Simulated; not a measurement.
**GaAs: response to strain**

GaAs is deformed so: equal xy, yz and zx engineering shear strains of -2 %. What stress and forces result, by LAPW, PAW and all-electron datasets made for the crystal?

Computed with an electronic-structure code (DFT PBE, scalar-relativistic, unless a step's input says otherwise).

**1. The structure to begin with**

Symmetry: F-43m, No. 216, cubic system. The conventional cell has a = 5.654 Å, b = 5.654 Å, c = 5.654 Å, α = 90.00°, β = 90.00°, γ = 90.00°. Ga (site symmetry -43m) is surrounded by 4 As at 2.45 Å. As (site symmetry -43m) is surrounded by 4 Ga at 2.45 Å.

As a file:

```cif
data_structure
_symmetry_space_group_name_H-M 'P 1'
_symmetry_Int_Tables_number 1
_cell_length_a 3.9978
_cell_length_b 3.9978
_cell_length_c 3.9978
_cell_angle_alpha 60.000
_cell_angle_beta 60.000
_cell_angle_gamma 60.000
_cell_volume 45.18
loop_
_atom_site_label
_atom_site_type_symbol
_atom_site_fract_x
_atom_site_fract_y
_atom_site_fract_z
_atom_site_occupancy
Ga1 Ga 0.00000 0.00000 0.00000 1
As1 As 0.75000 0.75000 0.75000 1
```

Atoms are numbered in the order of the input: Ga1, As2.

**2. The deformed structure**

Space group F-43m before, R3m after.

**3. LAPW, all electrons**

input.yaml

```yaml
crystal:
  lattice:
    - [-0.056537, 2.7985815, 2.7985815]
    - [2.7985815, -0.056537, 2.7985815]
    - [2.7985815, 2.7985815, -0.056537]
  atoms:
    - { symbol: Ga, position: [0.0, 0.0, 0.0] }
    - { symbol: As, position: [0.75, 0.75, 0.75] }
kpoints:
  mp_grid: { grid: [11, 11, 11] }
  band_path:
    path:
      - [0.0, 0.0, 0.0]
      - [0.5, 0.5, 0.5]
      - [0.2551801333, 0.5, 0.7448198667]
      - [-0.2551801333, 0.2551801333, 0.5]
      - [0.0, 0.0, 0.5]
      - [0.0, 0.0, 0.0]
      - [-0.3775900666, 0.0, 0.3775900666]
      - [0.0, 0.3775900666, 0.6224099334]
      - [0.0, 0.5, 0.5]
    npoints: 5
scf:
  occupations: { method: fermi_dirac, width: 0.05 }
hamiltonian:
  xc: pbe
  pseudopotentials: { kind: all_electron, lapw: { basis_error: 0.0005 } }
output:
  forces: true
  stress: true
  eigenvalues: true
```

The run is started by

```bash
> dft run input.yaml --threads 1 --pin off --max-ram 3072MiB --backend cpu --events-out ev --progress --plain --runs-dir out
```

Output (excerpt; [...] marks lines left out):

```text
LAPW: plane waves up to 9.705 Å⁻¹, error target 5.0e-4 eV per atom; small_component_spin mean_spin; Ga in spheres of 1.208 Å, 21 of its electrons in bands, Dirac shells []; As in spheres of 1.192 Å, 23 of its electrons in bands, Dirac shells []
[...]
Pseudopotentials: kind: all_electron
Pseudopotential: Ga, LAPW, valence charge 21, Koelling and Harmon's equation, gaussian nucleus
Pseudopotential: As, LAPW, valence charge 23, Koelling and Harmon's equation, gaussian nucleus
Functional definition: PBE
[...]
Crystal: 2 atoms, lattice volume = 45.166 Å³
Basis set: ecut = 358.8776692185924 eV, 699 PW (Γ), exchange–correlation at level 2
Bands: 27, of which v1, the nominal top of the filled ones, is band 22 counted from 1 (21 counted from 0)
Symmetry: 6 space group operations
Space group: R3m (ITA 160), of the structure as read, at distance tolerance 3.6e-5 Å
k-points: 146 of 1331 (time reversal used)
[...]
SCF iter   1: F=—  HF=-114424.600121 eV  |F-HF|=—  |Δ(HF+E_count)|=         —  Δρ=3.09e-2  dr2=5.86e-1  ethr=1.33e-3  ⟨swp⟩=2.0  Hψ=24282  notcnv=0
[...]
the basis was enlarged: its passes take 215.4 KiB over the memory plan, 1 of 1 planned eigensolver slots
[...]
SCF iter   7: F=-114424.441377 eV  HF=-114424.441377 eV  |F-HF|=1.51e-7  |Δ(HF+E_count)|=   5.33e-6  Δρ=1.34e-5  dr2=7.02e-8  ethr=5.48e-9  ⟨swp⟩=3.0  Hψ=11507  notcnv=0
[...]
NSCF: frozen V_eff on 41 k-points
SCF converged after 7 iterations
Free energy (F): -114424.441377 eV
[...]
E sigma→0 (E₀):  -114424.441371 eV
Entropy (-TS):   -0.000013 eV (-0.007 meV/atom)
Fermi energy:    9.654637 eV
[...]
--- Forces (eV/Å), atoms counted from 1 ---
  atom   1  Ga     0.17731177     0.17731177     0.17731177
  atom   2  As    -0.17731633    -0.17731633    -0.17731633
[...]
--- Stress (GPa, compression-positive) ---
        3.430157       1.643500       1.643500
        1.643500       3.430157       1.643500
        1.643500       1.643500       3.430157
  P = ⅓ Tr σ = 3.4302 GPa (34.302 kbar)
--- Band table (eV; the first three rows and the last of 146) ---
[...]
```

Wall time 42 s (1 thread of Intel Xeon 6975P-C (Granite Rapids), shared host); peak memory 0.67 GiB.

Result: pressure 3.43 GPa; gap 0.48 eV, direct at Γ; largest force 0.307 eV/Å.

**4. PAW with frozen cores**

input.yaml

```yaml
crystal:
  lattice:
    - [-0.056537, 2.7985815, 2.7985815]
    - [2.7985815, -0.056537, 2.7985815]
    - [2.7985815, 2.7985815, -0.056537]
  atoms:
    - { symbol: Ga, position: [0.0, 0.0, 0.0] }
    - { symbol: As, position: [0.75, 0.75, 0.75] }
kpoints:
  mp_grid: { grid: [11, 11, 11] }
scf:
  occupations: { method: fermi_dirac, width: 0.05 }
hamiltonian:
  xc: pbe
  pseudopotentials: { kind: paw }
output:
  forces: true
  stress: true
  eigenvalues: true
  efg: { contact_densities: true }
  write_density: true
  write_potential: true
  elf: true
  volumetric_format: npy
```

The run is started by

```bash
> dft run input.yaml --threads 1 --pin off --max-ram 3072MiB --backend cpu --events-out ev --progress --plain --runs-dir out
```

Output (excerpt; [...] marks lines left out):

```text
[...]
Pseudopotentials: kind: paw
Pseudopotential: Ga, paw, valence charge 13, recommended cutoff 420 eV (normal)
Pseudopotential: As, paw, valence charge 15, recommended cutoff 420 eV (normal)
[... 1 set-up line as earlier in the session ...]
[...]
Crystal: 2 atoms, lattice volume = 45.166 Å³
Basis set: ecut = 420 eV, 887 PW (Γ), exchange–correlation on 54×54×54 points (8 copies of the dense FFT grid, shifted against one another)
Bands: 18, of which v1, the nominal top of the filled ones, is band 14 counted from 1 (13 counted from 0)
[... 2 set-up lines as earlier in the session ...]
k-points: 146 of 1331 (time reversal used)
[...]
SCF iter   1: F=—  HF=-8639.825467 eV  |F-HF|=—  |Δ(HF+E_count)|=         —  Δρ=1.81e-3  dr2=2.52e-3  ethr=1.77e-3  ⟨swp⟩=5.8  Hψ=12689  notcnv=0
[...]
  atom   1  Ga     0.17765611     0.17765611     0.17765611
  atom   2  As    -0.17765569    -0.17765569    -0.17765569
[...]
--- Stress (GPa, compression-positive) ---
        3.429417       1.646053       1.646053
        1.646053       3.429417       1.646053
        1.646053       1.646053       3.429417
  P = ⅓ Tr σ = 3.4294 GPa (34.294 kbar)
--- PAW observables at the nuclei: V_zz in 10²¹ V/m², potentials from the cell's mean, atoms counted from 1 ---
  atom   1  Ga V_zz =    -1.709425   η = 0.0000   by run symmetry: allowed
            electrostatic potential = -4130.782403 V   contact ρ = 187419.032918 e/Å³
  atom   2  As V_zz =    -1.700026   η = 0.0000   by run symmetry: allowed
            electrostatic potential = -4514.547994 V   contact ρ = 235493.133450 e/Å³
--- Band table (eV; the first three rows and the last of 146) ---
  k-point 0: bands = ["-26.9506", "-26.9506", "-26.9504", "-26.9405", "-26.9405", "-6.6020", "-6.5943", "-6.5943", "-6.5172", "-6.5172", "-4.5458", "8.1596", "8.1596", "8.2226", "8.6944", "11.7889", "11.7889", "12.2435"]
[...]
```

Wall time 6.9 s (1 thread of Intel Xeon 6975P-C (Granite Rapids), shared host); peak memory 0.51 GiB.

In short: pressure 3.43 GPa; gap on the k mesh 0.47 eV (an odd mesh misses the zone boundary); largest force 0.308 eV/Å; Vzz Ga1 -1.71 (η = 0.00), As2 -1.70 (η = 0.00) (10²¹ V/m²).

The fields are shown in the conventional cell of this run's space group, carried over from its grid by interpolation.

Density in a lattice plane of the grid's cell (edges 4.04 and 9.60 Å, at 0.000 of the third edge), which holds Ga and As.

Values in e/Å³, 12 rows by 6 columns:
```
 0.74  0.32  0.08  0.04  0.08  0.32
 1.06  0.44  0.10  0.04  0.10  0.44
33.88  2.34  0.24  0.12  0.24  2.34
 0.90  0.44  0.21  0.18  0.21  0.44
 0.07  0.07  0.08  0.10  0.08  0.07
 0.02  0.03  0.10  0.15  0.10  0.03
 0.02  0.06  0.24  0.44  0.24  0.06
 0.02  0.05  0.21  0.38  0.21  0.05
 0.02  0.03  0.08  0.12  0.08  0.03
 0.05  0.06  0.10  0.14  0.10  0.06
 0.62  0.31  0.24  0.27  0.24  0.31
52.31  1.48  0.21  0.16  0.21  1.48
```
Columns run along the first of these edges and rows up along the second, over one cell in 6 and 12 even steps from the bottom left corner. Atoms in the plane (fractional): Ga at (0.00, 0.00), As at (0.00, 0.75).

ELF in the same plane.

Ten even steps from ' ' (0.01) to '@' (0.77):
```
  ::----::::::----::
++++++::      ::++++
@@@@%%==..  ..==%%@@
==**%%##--..--##%%**
----%%%%++--++%%%%--
==**@@%%++--++%%@@**
##%%%%**------**%%%%
++==--::::::::::--==
      ..::--::..    
      ::++**++::    
    ::++%%%%%%++::  
    --##@@@@@@##--  
    ::**%%%%%%**::  
    ..--++++++--..  
      ..::--::..    
      ..------..    
::::--==++**++==--::
----==##########==--
  ::--##%%##%%##--::
**  --++******++--  
```
Columns run along the first of these edges and rows up along the second, over one cell in 10 and 20 even steps from the bottom left corner. Atoms in the plane (fractional): Ga at (0.00, 0.00), As at (0.00, 0.75).

Both are smooth fields of the valence electrons: close to the nuclei they are not physical.

The highest ELF values outside the cores: 0.78 on the As–Ga line, 1.1 Å from As.

**5. All-electron PAW on datasets made for the crystal**

input.yaml: that of step 4 with these lines changed.

```diff
@@ -14,3 +14,3 @@
   xc: pbe
-  pseudopotentials: { kind: paw }
+  pseudopotentials: { kind: all_electron, datasets: crystal }
 output:
@@ -20,5 +20 @@
   efg: { contact_densities: true }
-  write_density: true
-  write_potential: true
-  elf: true
-  volumetric_format: npy
```

The run is started by

```bash
> dft run input.yaml --threads 1 --pin off --max-ram 3072MiB --backend cpu --events-out ev --progress --plain --runs-dir out
```

Output (excerpt; [...] marks lines left out):

```text
[...]
[... 1 set-up line as earlier in the session ...]
Pseudopotential: Ga, paw, valence charge 13, recommended cutoff 220 eV (normal), Koelling and Harmon's equation, gaussian nucleus
Pseudopotential: As, paw, valence charge 15, recommended cutoff 220 eV (normal), Koelling and Harmon's equation, gaussian nucleus
[... 1 set-up line as earlier in the session ...]
[...]
Crystal: 2 atoms, lattice volume = 45.166 Å³
Basis set: ecut = 220 eV, 331 PW (Γ), exchange–correlation on 48×48×48 points (8 copies of the dense FFT grid, shifted against one another)
Bands: 13, of which v1, the nominal top of the filled ones, is band 9 counted from 1 (8 counted from 0)
[... 2 set-up lines as earlier in the session ...]
k-points: 146 of 1331 (time reversal used)
[...]
  atom   1  Ga     0.17743106     0.17743106     0.17743106
  atom   2  As    -0.17743518    -0.17743518    -0.17743518
[...]
--- Stress (GPa, compression-positive) ---
        3.428115       1.643956       1.643956
        1.643956       3.428115       1.643956
        1.643956       1.643956       3.428115
  P = ⅓ Tr σ = 3.4281 GPa (34.281 kbar)
  It holds what live shells' own plane waves past their cutoff add
--- PAW observables at the nuclei: V_zz in 10²¹ V/m², potentials from the cell's mean, atoms counted from 1 ---
  atom   1  Ga V_zz =    -1.701605   η = 0.0000   by run symmetry: allowed
            electrostatic potential = -4130.745247 V   contact ρ = 187488.735155 e/Å³
  atom   2  As V_zz =    -1.692631   η = 0.0000   by run symmetry: allowed
            electrostatic potential = -4514.475702 V   contact ρ = 235564.453767 e/Å³
--- Band table (eV; the first three rows and the last of 146) ---
  k-point 0: bands = ["-5.4273", "-5.4194", "-5.4194", "-5.3430", "-5.3430", "-3.3747", "9.3294", "9.3294", "9.3922", "9.8693", "12.9600"]
[...]
```

It took 13 s on 1 thread of Intel Xeon 6975P-C (Granite Rapids), shared host; peak memory 0.68 GiB.

This run gives: pressure 3.43 GPa; gap on the k mesh 0.48 eV (an odd mesh misses the zone boundary); largest force 0.307 eV/Å; Vzz Ga1 -1.70 (η = 0.00), As2 -1.69 (η = 0.00) (10²¹ V/m²).

**6. Side by side**

Stress (GPa, compression positive):

| method | xx | yy | zz | yz | xz | xy |
| --- | --- | --- | --- | --- | --- | --- |
| LAPW | 3.43 | 3.43 | 3.43 | 1.64 | 1.64 | 1.64 |
| PAW | 3.43 | 3.43 | 3.43 | 1.65 | 1.65 | 1.65 |
| crystal datasets | 3.43 | 3.43 | 3.43 | 1.64 | 1.64 | 1.64 |

Forces (eV/Å):

| atom | LAPW x | LAPW y | LAPW z | PAW x | PAW y | PAW z | crystal datasets x | crystal datasets y | crystal datasets z |
| --- | --- | --- | --- | --- | --- | --- | --- | --- | --- |
| Ga1 | 0.177 | 0.177 | 0.177 | 0.178 | 0.178 | 0.178 | 0.177 | 0.177 | 0.177 |
| As2 | -0.177 | -0.177 | -0.177 | -0.178 | -0.178 | -0.178 | -0.177 | -0.177 | -0.177 |

| method | pressure (GPa) | gap on the k mesh (eV) | largest force (eV/Å) | Vzz Ga1 (10²¹ V/m²) | Vzz As2 (10²¹ V/m²) | SCF cycles, all passes |
| --- | --- | --- | --- | --- | --- | --- |
| LAPW | 3.43 | 0.48 | 0.307 | – | – | 7 |
| PAW | 3.43 | 0.47 | 0.308 | -1.71 | -1.70 | 6 |
| crystal datasets | 3.43 | 0.48 | 0.307 | -1.70 | -1.69 | 9 |

**7. Results**

```
                                 quantity                                           value
                                 pressure  LAPW 3.43, PAW 3.43, crystal datasets 3.43 GPa
largest shear or deviatoric stress (LAPW)                                        1.64 GPa
```

The largest part of the stress beyond the pressure is 1.64 GPa in size; the atoms are carried along and not relaxed. No run of the undeformed cell stands beside it, so the pressure holds what the given cell had before the change. PAW: stress within 0.01 GPa of LAPW, forces within 1 meV/Å. Crystal datasets: stress within 0.01 GPa of LAPW, forces within 1 meV/Å.
